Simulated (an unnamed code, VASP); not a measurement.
# Cross-check of GaSb between VASP and the unnamed code

Aim: how closely do two programs agree when they are given the same cell, functional and k mesh? The cell is taken from a series of runs on this material, whose earlier steps may have relaxed, scaled, displaced or heated it; both programs get it as it stands.

Program: the unnamed code. Level of theory: plane waves, with VASP 6.6.1 beside it; LDA. Results are calculated unless marked as measured.

## 1. Starting point

It takes space group R3m (No. 160, trigonal). Conventional cell: a = 4.106 Å, b = 4.106 Å, c = 10.694 Å, α = 90.00°, β = 90.00°, γ = 120.00°. Ga has 4 Sb at 2.56 to 2.61 Å nearest. Nearest to Sb lie 4 Ga at 2.56 to 2.61 Å. Farther neighbours are not listed.

## 2. VASP: zone-centre phonons, LDA

Second derivatives magnify differences that forces hide, and they need a tight electronic threshold.

Lines of VASP's logs that name or quote its potential files are left out.

INCAR reads:

```
SYSTEM = GaSb
PREC = Accurate
ENCUT = 500
EDIFF = 1E-08
NELM = 120
ISMEAR = 0
SIGMA = 0.015
LREAL = .FALSE.
ALGO = Normal
GGA = PW92
NBANDS = 15
LORBIT = 11
LWAVE = .FALSE.
LCHARG = .FALSE.
ISIF = 2
ISYM = 2
IBRION = 8
LASPH = .TRUE.
GGA_COMPAT = .FALSE.
EFERMI = MIDGAP
KPAR = 2
```

POSCAR reads:

```
GaSb
1.0
    0.1222528433      3.0258304974      3.0258304974
    3.0258304974      0.1222528433      3.0258304974
    3.0258304974      3.0258304974      0.1222528433
Ga Sb
1 1
Direct
    0.9968098777      0.9968098777      0.9968098777
    0.7531901223      0.7531901223      0.7531901223
```

KPOINTS reads:

```
Points of the shifted mesh
1728
Reciprocal
 0.0416666667  0.0416666667  0.0416666667 1
 0.0416666667  0.0416666667  0.1250000000 1
 0.0416666667  0.0416666667  0.2083333333 1
 0.0416666667  0.0416666667  0.2916666667 1
 0.0416666667  0.0416666667  0.3750000000 1
 0.0416666667  0.0416666667  0.4583333333 1
 0.0416666667  0.0416666667  0.5416666667 1
 0.0416666667  0.0416666667  0.6250000000 1
 0.0416666667  0.0416666667  0.7083333333 1
 0.0416666667  0.0416666667  0.7916666667 1
 0.0416666667  0.0416666667  0.8750000000 1
 0.0416666667  0.0416666667  0.9583333333 1
 0.0416666667  0.1250000000  0.0416666667 1
 0.0416666667  0.1250000000  0.1250000000 1
 0.0416666667  0.1250000000  0.2083333333 1
 0.0416666667  0.1250000000  0.2916666667 1
 0.0416666667  0.1250000000  0.3750000000 1
 0.0416666667  0.1250000000  0.4583333333 1
 0.0416666667  0.1250000000  0.5416666667 1
 0.0416666667  0.1250000000  0.6250000000 1
 0.0416666667  0.1250000000  0.7083333333 1
 0.0416666667  0.1250000000  0.7916666667 1
 0.0416666667  0.1250000000  0.8750000000 1
 0.0416666667  0.1250000000  0.9583333333 1
 0.0416666667  0.2083333333  0.0416666667 1
 0.0416666667  0.2083333333  0.1250000000 1
 0.0416666667  0.2083333333  0.2083333333 1
 0.0416666667  0.2083333333  0.2916666667 1
 0.0416666667  0.2083333333  0.3750000000 1
 0.0416666667  0.2083333333  0.4583333333 1
 0.0416666667  0.2083333333  0.5416666667 1
 0.0416666667  0.2083333333  0.6250000000 1
 0.0416666667  0.2083333333  0.7083333333 1
 0.0416666667  0.2083333333  0.7916666667 1
 0.0416666667  0.2083333333  0.8750000000 1
 0.0416666667  0.2083333333  0.9583333333 1
 0.0416666667  0.2916666667  0.0416666667 1
 0.0416666667  0.2916666667  0.1250000000 1
 0.0416666667  0.2916666667  0.2083333333 1
 0.0416666667  0.2916666667  0.2916666667 1
 0.0416666667  0.2916666667  0.3750000000 1
 0.0416666667  0.2916666667  0.4583333333 1
 0.0416666667  0.2916666667  0.5416666667 1
 0.0416666667  0.2916666667  0.6250000000 1
 0.0416666667  0.2916666667  0.7083333333 1
 0.0416666667  0.2916666667  0.7916666667 1
 0.0416666667  0.2916666667  0.8750000000 1
 0.0416666667  0.2916666667  0.9583333333 1
 0.0416666667  0.3750000000  0.0416666667 1
 0.0416666667  0.3750000000  0.1250000000 1
 0.0416666667  0.3750000000  0.2083333333 1
 0.0416666667  0.3750000000  0.2916666667 1
 0.0416666667  0.3750000000  0.3750000000 1
 0.0416666667  0.3750000000  0.4583333333 1
 0.0416666667  0.3750000000  0.5416666667 1
 0.0416666667  0.3750000000  0.6250000000 1
 0.0416666667  0.3750000000  0.7083333333 1
 0.0416666667  0.3750000000  0.7916666667 1
 0.0416666667  0.3750000000  0.8750000000 1
 0.0416666667  0.3750000000  0.9583333333 1
 0.0416666667  0.4583333333  0.0416666667 1
 0.0416666667  0.4583333333  0.1250000000 1
 0.0416666667  0.4583333333  0.2083333333 1
 0.0416666667  0.4583333333  0.2916666667 1
 0.0416666667  0.4583333333  0.3750000000 1
 0.0416666667  0.4583333333  0.4583333333 1
 0.0416666667  0.4583333333  0.5416666667 1
 0.0416666667  0.4583333333  0.6250000000 1
 0.0416666667  0.4583333333  0.7083333333 1
 0.0416666667  0.4583333333  0.7916666667 1
 0.0416666667  0.4583333333  0.8750000000 1
 0.0416666667  0.4583333333  0.9583333333 1
 0.0416666667  0.5416666667  0.0416666667 1
 0.0416666667  0.5416666667  0.1250000000 1
 0.0416666667  0.5416666667  0.2083333333 1
 0.0416666667  0.5416666667  0.2916666667 1
 0.0416666667  0.5416666667  0.3750000000 1
 0.0416666667  0.5416666667  0.4583333333 1
 0.0416666667  0.5416666667  0.5416666667 1
 0.0416666667  0.5416666667  0.6250000000 1
 0.0416666667  0.5416666667  0.7083333333 1
 0.0416666667  0.5416666667  0.7916666667 1
 0.0416666667  0.5416666667  0.8750000000 1
 0.0416666667  0.5416666667  0.9583333333 1
 0.0416666667  0.6250000000  0.0416666667 1
 0.0416666667  0.6250000000  0.1250000000 1
 0.0416666667  0.6250000000  0.2083333333 1
 0.0416666667  0.6250000000  0.2916666667 1
 0.0416666667  0.6250000000  0.3750000000 1
 0.0416666667  0.6250000000  0.4583333333 1
 0.0416666667  0.6250000000  0.5416666667 1
 0.0416666667  0.6250000000  0.6250000000 1
 0.0416666667  0.6250000000  0.7083333333 1
 0.0416666667  0.6250000000  0.7916666667 1
 0.0416666667  0.6250000000  0.8750000000 1
 0.0416666667  0.6250000000  0.9583333333 1
 0.0416666667  0.7083333333  0.0416666667 1
 0.0416666667  0.7083333333  0.1250000000 1
 0.0416666667  0.7083333333  0.2083333333 1
 0.0416666667  0.7083333333  0.2916666667 1
 0.0416666667  0.7083333333  0.3750000000 1
 0.0416666667  0.7083333333  0.4583333333 1
 0.0416666667  0.7083333333  0.5416666667 1
 0.0416666667  0.7083333333  0.6250000000 1
 0.0416666667  0.7083333333  0.7083333333 1
 0.0416666667  0.7083333333  0.7916666667 1
 0.0416666667  0.7083333333  0.8750000000 1
 0.0416666667  0.7083333333  0.9583333333 1
 0.0416666667  0.7916666667  0.0416666667 1
 0.0416666667  0.7916666667  0.1250000000 1
 0.0416666667  0.7916666667  0.2083333333 1
 0.0416666667  0.7916666667  0.2916666667 1
[... 1390 lines left out ...]
 0.8750000000  0.4583333333  0.1250000000 1
 0.8750000000  0.4583333333  0.2083333333 1
 0.8750000000  0.4583333333  0.2916666667 1
 0.8750000000  0.4583333333  0.3750000000 1
 0.8750000000  0.4583333333  0.4583333333 1
 0.8750000000  0.4583333333  0.5416666667 1
 0.8750000000  0.4583333333  0.6250000000 1
 0.8750000000  0.4583333333  0.7083333333 1
 0.8750000000  0.4583333333  0.7916666667 1
 0.8750000000  0.4583333333  0.8750000000 1
 0.8750000000  0.4583333333  0.9583333333 1
 0.8750000000  0.5416666667  0.0416666667 1
 0.8750000000  0.5416666667  0.1250000000 1
 0.8750000000  0.5416666667  0.2083333333 1
 0.8750000000  0.5416666667  0.2916666667 1
 0.8750000000  0.5416666667  0.3750000000 1
 0.8750000000  0.5416666667  0.4583333333 1
 0.8750000000  0.5416666667  0.5416666667 1
 0.8750000000  0.5416666667  0.6250000000 1
 0.8750000000  0.5416666667  0.7083333333 1
 0.8750000000  0.5416666667  0.7916666667 1
 0.8750000000  0.5416666667  0.8750000000 1
 0.8750000000  0.5416666667  0.9583333333 1
 0.8750000000  0.6250000000  0.0416666667 1
 0.8750000000  0.6250000000  0.1250000000 1
 0.8750000000  0.6250000000  0.2083333333 1
 0.8750000000  0.6250000000  0.2916666667 1
 0.8750000000  0.6250000000  0.3750000000 1
 0.8750000000  0.6250000000  0.4583333333 1
 0.8750000000  0.6250000000  0.5416666667 1
 0.8750000000  0.6250000000  0.6250000000 1
 0.8750000000  0.6250000000  0.7083333333 1
 0.8750000000  0.6250000000  0.7916666667 1
 0.8750000000  0.6250000000  0.8750000000 1
 0.8750000000  0.6250000000  0.9583333333 1
 0.8750000000  0.7083333333  0.0416666667 1
 0.8750000000  0.7083333333  0.1250000000 1
 0.8750000000  0.7083333333  0.2083333333 1
 0.8750000000  0.7083333333  0.2916666667 1
 0.8750000000  0.7083333333  0.3750000000 1
 0.8750000000  0.7083333333  0.4583333333 1
 0.8750000000  0.7083333333  0.5416666667 1
 0.8750000000  0.7083333333  0.6250000000 1
 0.8750000000  0.7083333333  0.7083333333 1
 0.8750000000  0.7083333333  0.7916666667 1
 0.8750000000  0.7083333333  0.8750000000 1
 0.8750000000  0.7083333333  0.9583333333 1
 0.8750000000  0.7916666667  0.0416666667 1
 0.8750000000  0.7916666667  0.1250000000 1
 0.8750000000  0.7916666667  0.2083333333 1
 0.8750000000  0.7916666667  0.2916666667 1
 0.8750000000  0.7916666667  0.3750000000 1
 0.8750000000  0.7916666667  0.4583333333 1
 0.8750000000  0.7916666667  0.5416666667 1
 0.8750000000  0.7916666667  0.6250000000 1
 0.8750000000  0.7916666667  0.7083333333 1
 0.8750000000  0.7916666667  0.7916666667 1
 0.8750000000  0.7916666667  0.8750000000 1
 0.8750000000  0.7916666667  0.9583333333 1
 0.8750000000  0.8750000000  0.0416666667 1
 0.8750000000  0.8750000000  0.1250000000 1
 0.8750000000  0.8750000000  0.2083333333 1
 0.8750000000  0.8750000000  0.2916666667 1
 0.8750000000  0.8750000000  0.3750000000 1
 0.8750000000  0.8750000000  0.4583333333 1
 0.8750000000  0.8750000000  0.5416666667 1
 0.8750000000  0.8750000000  0.6250000000 1
 0.8750000000  0.8750000000  0.7083333333 1
 0.8750000000  0.8750000000  0.7916666667 1
 0.8750000000  0.8750000000  0.8750000000 1
 0.8750000000  0.8750000000  0.9583333333 1
 0.8750000000  0.9583333333  0.0416666667 1
 0.8750000000  0.9583333333  0.1250000000 1
 0.8750000000  0.9583333333  0.2083333333 1
 0.8750000000  0.9583333333  0.2916666667 1
 0.8750000000  0.9583333333  0.3750000000 1
 0.8750000000  0.9583333333  0.4583333333 1
 0.8750000000  0.9583333333  0.5416666667 1
 0.8750000000  0.9583333333  0.6250000000 1
 0.8750000000  0.9583333333  0.7083333333 1
 0.8750000000  0.9583333333  0.7916666667 1
 0.8750000000  0.9583333333  0.8750000000 1
 0.8750000000  0.9583333333  0.9583333333 1
 0.9583333333  0.0416666667  0.0416666667 1
 0.9583333333  0.0416666667  0.1250000000 1
 0.9583333333  0.0416666667  0.2083333333 1
 0.9583333333  0.0416666667  0.2916666667 1
 0.9583333333  0.0416666667  0.3750000000 1
 0.9583333333  0.0416666667  0.4583333333 1
 0.9583333333  0.0416666667  0.5416666667 1
 0.9583333333  0.0416666667  0.6250000000 1
 0.9583333333  0.0416666667  0.7083333333 1
 0.9583333333  0.0416666667  0.7916666667 1
 0.9583333333  0.0416666667  0.8750000000 1
 0.9583333333  0.0416666667  0.9583333333 1
 0.9583333333  0.1250000000  0.0416666667 1
 0.9583333333  0.1250000000  0.1250000000 1
 0.9583333333  0.1250000000  0.2083333333 1
 0.9583333333  0.1250000000  0.2916666667 1
 0.9583333333  0.1250000000  0.3750000000 1
 0.9583333333  0.1250000000  0.4583333333 1
 0.9583333333  0.1250000000  0.5416666667 1
 0.9583333333  0.1250000000  0.6250000000 1
 0.9583333333  0.1250000000  0.7083333333 1
 0.9583333333  0.1250000000  0.7916666667 1
 0.9583333333  0.1250000000  0.8750000000 1
 0.9583333333  0.1250000000  0.9583333333 1
 0.9583333333  0.2083333333  0.0416666667 1
 0.9583333333  0.2083333333  0.1250000000 1
 0.9583333333  0.2083333333  0.2083333333 1
 0.9583333333  0.2083333333  0.2916666667 1
 0.9583333333  0.2083333333  0.3750000000 1
 0.9583333333  0.2083333333  0.4583333333 1
 0.9583333333  0.2083333333  0.5416666667 1
 0.9583333333  0.2083333333  0.6250000000 1
 0.9583333333  0.2083333333  0.7083333333 1
 0.9583333333  0.2083333333  0.7916666667 1
 0.9583333333  0.2083333333  0.8750000000 1
 0.9583333333  0.2083333333  0.9583333333 1
 0.9583333333  0.2916666667  0.0416666667 1
 0.9583333333  0.2916666667  0.1250000000 1
 0.9583333333  0.2916666667  0.2083333333 1
 0.9583333333  0.2916666667  0.2916666667 1
 0.9583333333  0.2916666667  0.3750000000 1
 0.9583333333  0.2916666667  0.4583333333 1
 0.9583333333  0.2916666667  0.5416666667 1
 0.9583333333  0.2916666667  0.6250000000 1
 0.9583333333  0.2916666667  0.7083333333 1
 0.9583333333  0.2916666667  0.7916666667 1
 0.9583333333  0.2916666667  0.8750000000 1
 0.9583333333  0.2916666667  0.9583333333 1
 0.9583333333  0.3750000000  0.0416666667 1
 0.9583333333  0.3750000000  0.1250000000 1
 0.9583333333  0.3750000000  0.2083333333 1
 0.9583333333  0.3750000000  0.2916666667 1
 0.9583333333  0.3750000000  0.3750000000 1
 0.9583333333  0.3750000000  0.4583333333 1
 0.9583333333  0.3750000000  0.5416666667 1
 0.9583333333  0.3750000000  0.6250000000 1
 0.9583333333  0.3750000000  0.7083333333 1
 0.9583333333  0.3750000000  0.7916666667 1
 0.9583333333  0.3750000000  0.8750000000 1
 0.9583333333  0.3750000000  0.9583333333 1
 0.9583333333  0.4583333333  0.0416666667 1
 0.9583333333  0.4583333333  0.1250000000 1
 0.9583333333  0.4583333333  0.2083333333 1
 0.9583333333  0.4583333333  0.2916666667 1
 0.9583333333  0.4583333333  0.3750000000 1
 0.9583333333  0.4583333333  0.4583333333 1
 0.9583333333  0.4583333333  0.5416666667 1
 0.9583333333  0.4583333333  0.6250000000 1
 0.9583333333  0.4583333333  0.7083333333 1
 0.9583333333  0.4583333333  0.7916666667 1
 0.9583333333  0.4583333333  0.8750000000 1
 0.9583333333  0.4583333333  0.9583333333 1
 0.9583333333  0.5416666667  0.0416666667 1
 0.9583333333  0.5416666667  0.1250000000 1
 0.9583333333  0.5416666667  0.2083333333 1
 0.9583333333  0.5416666667  0.2916666667 1
 0.9583333333  0.5416666667  0.3750000000 1
 0.9583333333  0.5416666667  0.4583333333 1
 0.9583333333  0.5416666667  0.5416666667 1
 0.9583333333  0.5416666667  0.6250000000 1
 0.9583333333  0.5416666667  0.7083333333 1
 0.9583333333  0.5416666667  0.7916666667 1
 0.9583333333  0.5416666667  0.8750000000 1
 0.9583333333  0.5416666667  0.9583333333 1
 0.9583333333  0.6250000000  0.0416666667 1
 0.9583333333  0.6250000000  0.1250000000 1
 0.9583333333  0.6250000000  0.2083333333 1
 0.9583333333  0.6250000000  0.2916666667 1
 0.9583333333  0.6250000000  0.3750000000 1
 0.9583333333  0.6250000000  0.4583333333 1
 0.9583333333  0.6250000000  0.5416666667 1
 0.9583333333  0.6250000000  0.6250000000 1
 0.9583333333  0.6250000000  0.7083333333 1
 0.9583333333  0.6250000000  0.7916666667 1
 0.9583333333  0.6250000000  0.8750000000 1
 0.9583333333  0.6250000000  0.9583333333 1
 0.9583333333  0.7083333333  0.0416666667 1
 0.9583333333  0.7083333333  0.1250000000 1
 0.9583333333  0.7083333333  0.2083333333 1
 0.9583333333  0.7083333333  0.2916666667 1
 0.9583333333  0.7083333333  0.3750000000 1
 0.9583333333  0.7083333333  0.4583333333 1
 0.9583333333  0.7083333333  0.5416666667 1
 0.9583333333  0.7083333333  0.6250000000 1
 0.9583333333  0.7083333333  0.7083333333 1
 0.9583333333  0.7083333333  0.7916666667 1
 0.9583333333  0.7083333333  0.8750000000 1
 0.9583333333  0.7083333333  0.9583333333 1
 0.9583333333  0.7916666667  0.0416666667 1
 0.9583333333  0.7916666667  0.1250000000 1
 0.9583333333  0.7916666667  0.2083333333 1
 0.9583333333  0.7916666667  0.2916666667 1
 0.9583333333  0.7916666667  0.3750000000 1
 0.9583333333  0.7916666667  0.4583333333 1
 0.9583333333  0.7916666667  0.5416666667 1
 0.9583333333  0.7916666667  0.6250000000 1
 0.9583333333  0.7916666667  0.7083333333 1
 0.9583333333  0.7916666667  0.7916666667 1
 0.9583333333  0.7916666667  0.8750000000 1
 0.9583333333  0.7916666667  0.9583333333 1
 0.9583333333  0.8750000000  0.0416666667 1
 0.9583333333  0.8750000000  0.1250000000 1
 0.9583333333  0.8750000000  0.2083333333 1
 0.9583333333  0.8750000000  0.2916666667 1
 0.9583333333  0.8750000000  0.3750000000 1
 0.9583333333  0.8750000000  0.4583333333 1
 0.9583333333  0.8750000000  0.5416666667 1
 0.9583333333  0.8750000000  0.6250000000 1
 0.9583333333  0.8750000000  0.7083333333 1
 0.9583333333  0.8750000000  0.7916666667 1
 0.9583333333  0.8750000000  0.8750000000 1
 0.9583333333  0.8750000000  0.9583333333 1
 0.9583333333  0.9583333333  0.0416666667 1
 0.9583333333  0.9583333333  0.1250000000 1
 0.9583333333  0.9583333333  0.2083333333 1
 0.9583333333  0.9583333333  0.2916666667 1
 0.9583333333  0.9583333333  0.3750000000 1
 0.9583333333  0.9583333333  0.4583333333 1
 0.9583333333  0.9583333333  0.5416666667 1
 0.9583333333  0.9583333333  0.6250000000 1
 0.9583333333  0.9583333333  0.7083333333 1
 0.9583333333  0.9583333333  0.7916666667 1
 0.9583333333  0.9583333333  0.8750000000 1
 0.9583333333  0.9583333333  0.9583333333 1
```

The projector-augmented-wave data sets are Ga_d and Sb (LDA family, release 64).

Launch:

```console
> mpirun -np 2 vasp_std
```

Numbers of over 12 decimals in the logs are rounded to 6 here.

Output:

```text
[banner, memory and clock lines left out]
running    2 mpi-ranks, on    1 nodes
 distrk:  each k-point on    1 cores,    2 groups
 distr:  one band on    1 cores,    1 groups

 POSCAR found type information on POSCAR GaSb
 POSCAR found :  2 types and       2 ions
|                                                                             |
|               ----> ADVICE to this user running VASP <----                  |
|                                                                             |
|     You enforced a specific xc type in the INCAR file but a different       |
|     [... a line on the potential file left out ...]
|     I HOPE YOU KNOW WHAT YOU ARE DOING!                                     |
|                                                                             |

 LDA part: xc-table for (Slater(with rela. corr.)+PW92), standard interpolation
 POSCAR, INCAR and KPOINTS ok, starting setup
 FFT: planning ... GRIDC
 FFT: planning ... GRID_SOFT
 FFT: planning ... GRID
 WAVECAR not read
 entering main loop
       N       E                     dE             d eps       ncg     rms          rms(c)
DAV:   1     0.816194365433E+02    0.81619E+02   -0.85552E+03 52672   0.149E+03
DAV:   2    -0.239085395589E+01   -0.84010E+02   -0.81057E+02 60835   0.305E+02
DAV:   3    -0.862211712883E+01   -0.62313E+01   -0.62062E+01 61752   0.683E+01
DAV:   4    -0.873396229897E+01   -0.11185E+00   -0.11183E+00 64764   0.103E+01
DAV:   5    -0.873659702716E+01   -0.26347E-02   -0.26347E-02 66391   0.138E+00    0.369E+00
DAV:   6    -0.862915567109E+01    0.10744E+00   -0.82706E-02 77596   0.471E+00    0.216E+00
DAV:   7    -0.858622027894E+01    0.42935E-01   -0.68474E-02 60814   0.207E+00    0.309E-01
DAV:   8    -0.858615156453E+01    0.68714E-04   -0.62174E-03 63496   0.926E-01    0.128E-01
DAV:   9    -0.858619180185E+01   -0.40237E-04   -0.43148E-04 62375   0.180E-01    0.400E-02
DAV:  10    -0.858618368566E+01    0.81162E-05   -0.28867E-05 66773   0.433E-02    0.119E-02
DAV:  11    -0.858618639523E+01   -0.27096E-05   -0.41364E-06 60534   0.181E-02    0.515E-03
DAV:  12    -0.858618637594E+01    0.19296E-07   -0.20747E-07 66317   0.341E-03    0.187E-03
DAV:  13    -0.858618638039E+01   -0.44511E-08   -0.30303E-08 63271   0.173E-03
   1 F= -.85861864E+01 E0= -.85861864E+01  d E =-.110751E-48
 Linear response reoptimize wavefunctions to high precision
DAV:   1    -0.858618638019E+01    0.20100E-09   -0.21183E-09 57347   0.432E-04
DAV:   2    -0.858618638022E+01   -0.27285E-10   -0.25829E-10 37029   0.134E-04
 Linear response DOF=           2
 Linear response progress:
  Degree of freedom:   1/  2
       N       E                     dE             d eps       ncg     rms          rms(c)
RMM:   1    -0.168484362736E+00   -0.16848E+00    0.11334E-01 64596   0.877E+00
RMM:   2    -0.166772907600E+00    0.17115E-02   -0.28416E-02 98331   0.141E+00    0.426E-02
RMM:   3    -0.166937150400E+00   -0.16424E-03   -0.37878E-03101794   0.457E-01    0.292E-02
RMM:   4    -0.166924488601E+00    0.12662E-04   -0.18634E-03111457   0.217E-01    0.156E-02
RMM:   5    -0.166940009629E+00   -0.15521E-04   -0.81226E-05108434   0.529E-02    0.502E-03
RMM:   6    -0.166945767382E+00   -0.57578E-05   -0.68302E-06107673   0.207E-02    0.672E-04
RMM:   7    -0.166937360875E+00    0.84065E-05   -0.56827E-06105622   0.924E-03    0.657E-04
RMM:   8    -0.166939256043E+00   -0.18952E-05   -0.20451E-06106679   0.420E-03    0.244E-04
RMM:   9    -0.166940414852E+00   -0.11588E-05   -0.16280E-07107451   0.194E-03    0.850E-05
RMM:  10    -0.166940980730E+00   -0.56588E-06    0.11889E-08108929   0.946E-04    0.403E-05
RMM:  11    -0.166941195673E+00   -0.21494E-06   -0.15195E-07108912   0.458E-04    0.466E-06
RMM:  12    -0.166941174811E+00    0.20862E-07   -0.18970E-07106073   0.231E-04    0.963E-06
RMM:  13    -0.166941233007E+00   -0.58196E-07    0.15859E-08109596   0.123E-04    0.102E-06
RMM:  14    -0.166941230871E+00    0.21363E-08   -0.80698E-08108328   0.673E-05    0.227E-06
 first order change of Fermi-energy  -0.10201E+01
 force on displaced ion       1 direction 1 :  -9.690   0.203   0.203
 Linear response progress:
  Degree of freedom:   2/  2
       N       E                     dE             d eps       ncg     rms          rms(c)
RMM:   1    -0.295577288479E-01   -0.29558E-01   -0.41997E-03103859   0.151E+00
RMM:   2    -0.264808336234E-01    0.30769E-02   -0.41700E-03 94967   0.441E-01    0.719E-02
RMM:   3    -0.264259659070E-01    0.54868E-04   -0.25454E-04105015   0.118E-01    0.377E-02
RMM:   4    -0.264565601888E-01   -0.30594E-04   -0.48277E-05106048   0.494E-02    0.514E-03
RMM:   5    -0.264638702529E-01   -0.73101E-05   -0.70681E-06108984   0.175E-02    0.309E-03
RMM:   6    -0.264572724015E-01    0.65979E-05   -0.96112E-07106856   0.597E-03    0.141E-03
RMM:   7    -0.264550016169E-01    0.22708E-05   -0.88006E-08102466   0.203E-03    0.334E-04
RMM:   8    -0.264545066097E-01    0.49501E-06   -0.25342E-08110625   0.786E-04    0.111E-04
RMM:   9    -0.264544179633E-01    0.88646E-07   -0.41831E-09107707   0.270E-04    0.254E-05
RMM:  10    -0.264544189321E-01   -0.96877E-09    0.47174E-10104849   0.957E-05    0.931E-06
 first order change of Fermi-energy   0.10201E+01
 force on displaced ion       2 direction 1 :  -9.700   0.201   0.201
 Linear response finished
```

Hardware: 2 MPI ranks of Intel Xeon Platinum 8259CL at 2.50GHz (Skylake/Cascade Lake), shared host.

[end of part 1 of 2]

[Lines on the potential files, build, host, timing and source positions are cut from VASP's logs without a mark.]

[Logs are printed without paths, hosts, clocks, repeated set-up lines and the standing remarks that a program may print on its own settings, such as how far it seeks lower states.]

[Hosts, paths, dates, database ids (printed as entryN), source tags and the programs' standing remarks are cut or masked in the printed files.]

[VASP runs that did not converge can be left out without a line of their own.]
